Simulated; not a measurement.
Runs of the program on LiHg. It takes space group Pm-3m (No. 221, cubic). The conventional cell has a = 3.287 Å, b = 3.287 Å, c = 3.287 Å, α = 90.00°, β = 90.00°, γ = 90.00°. Hg (site symmetry m-3m) has 8 Li at 2.85 Å as nearest neighbours. Li (site symmetry m-3m) is surrounded by 8 Hg at 2.85 Å.

| level | gap on the mesh (eV) | pressure (GPa) | relaxed volume (Å³/atom) |
| --- | --- | --- | --- |
| RPBE | none | 0.0 | 20.05 |
| BLYP | none | 0.0 | 20.49 |
| revPBE | none | 0.0 | 19.80 |
| PBEsol | none | 0.0 | (a) |

Alike in all rows: task relaxation of cell and atoms; potentials or basis built-in PAW; no spin polarisation; cell relaxed; k mesh 8 × 8 × 8; cutoff (eV) 420; smearing fermi-dirac 0.05 eV.

Problem. Fill in the values left out.

Solution. (a) 17.40.

Caveats: the plane-wave basis is chosen anew once the cell has moved, so the energies of steps on either side of that aren't comparable; the PAW data sets come from PBE, with cores solved anew for the run's functional, which leaves a small shift of forces and pressure; the volume moved by over 15 % (some runs).

A k mesh can miss the band edges, and the runs leave out spin-orbit coupling on Hg.

A gap of «none» marks a metal or a gap under the smearing width.

Runs at the PBE level aren't shown here.

Wall times with 2 atoms in the input: PBEsol cell relaxation, 2.4 s; BLYP cell relaxation, 2.6 s; RPBE cell relaxation, 3.1 s; revPBE cell relaxation, 3.2 s. They ran on 2 threads of Arm Neoverse V2. The times give a sense of scale, and aren't a controlled comparison. The hosts were shared, so the times are rough. The program was a development build.
